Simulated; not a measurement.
**SnP: one input, then a changed one**

The cell is COD entry 4343767, as deposited and not checked against the literature; nothing was relaxed. The listed cell was then made from it by scaling, straining or moving an atom.

First run: DFT, PBE, all-electron PAW with datasets made for the crystal, scalar-relativistic.

Command: `dft run input.yaml --threads 1 --pin off --max-ram 2048MiB --backend cpu --events-out ev --progress --plain --runs-dir out` The run took 23 s on 1 thread of Arm Neoverse V2, with other jobs on the host, peak memory 0.66 GiB.

```yaml
crystal:
  lattice:
    - [-1.8767298268, 1.8767298268, 2.9211537346]
    - [1.8767298268, -1.8767298268, 2.9211537346]
    - [1.8767298268, 1.8767298268, -2.9211537346]
  atoms:
    - { symbol: Sn, position: [0.0, 0.0, 0.0] }
    - { symbol: P, position: [0.428, 0.428, 0.0] }
kpoints:
  mp_grid: { grid: [13, 13, 13] }
scf:
  occupations: { method: fermi_dirac, width: 0.05 }
hamiltonian:
  xc: pbe
  pseudopotentials: { kind: all_electron, datasets: crystal }
output:
  forces: true
  stress: true
  eigenvalues: true
  efg: { contact_densities: true }
```

Result: converged; pressure 9.04 GPa; largest force 0.636 eV/Å; 8 SCF iterations.

No spin–orbit coupling, which matters for the heavy atoms here.

The input is then changed:

```diff
@@ -8,5 +8,5 @@
     - { symbol: P, position: [0.428, 0.428, 0.0] }
 kpoints:
-  mp_grid: { grid: [13, 13, 13] }
+  mp_grid: { grid: [13, 13, 13], shift: [0.5, 0.5, 0.5] }
 scf:
   occupations: { method: fermi_dirac, width: 0.05 }
```

(1) Predict the outcome of the changed run.

Answers

(1) It converged; energy at zero smearing +0.3 meV/atom from the first run; pressure 8.99 GPa; largest force 0.614 eV/Å; 8 SCF iterations.
